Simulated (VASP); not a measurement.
ZrN: single point with PBE

ZrN:

```
CELL_PARAMETERS angstrom
3.18725 0.00000 0.00000
-1.59362 2.76024 0.00000
0.00000 0.00000 5.49017
ATOMIC_POSITIONS crystal
Zr 0.66667 0.33333 0.75000
Zr 0.33333 0.66667 0.25000
N 0.00000 0.00000 0.50000
N 0.00000 0.00000 0.00000
```

The cell comes from a database or a generator and needn't be the stable form of this composition.

- Program: VASP 6.6.1
- Task: single point
- Functional: PBE
- Potentials or basis: VASP PAW PBE potentials, release 64 (Zr_sv_GW, N_GW)
- Cutoff: 500 eV
- k mesh: 5 × 5 × 3
- Occupations: gaussian, width 0.02 eV
- Spin: no spin polarisation

* Pressure: -0.4 GPa
* Band gap on the k mesh: none (metal or under the smearing width)

Stress tensor (GPa, compression positive):
```
-0.50  0.00  0.00
 0.00 -0.50  0.00
 0.00  0.00 -0.05
```

Levels at points of the mesh, in eV from the Fermi level:
```
           k point  band 14  band 15  band 16  band 17  band 18  band 19  band 20  band 21
(0.00, 0.00, 0.00)    -3.71    -3.71    -1.82    -0.99     0.10     0.10     1.09     1.10
```

Wall time 8.7 s on 1 thread of Intel(R) Xeon(R) 6975P-C (Granite Rapids), with other jobs on the host, peak memory 0.16 GiB.

Caveat: the k mesh is coarse (spacing up to 0.46 Å⁻¹), so the values aren't converged; the cutoff is under 1.25 times the usual one of these potentials, so pressure, stress and relaxed cells hold a basis-set (Pulay) error.
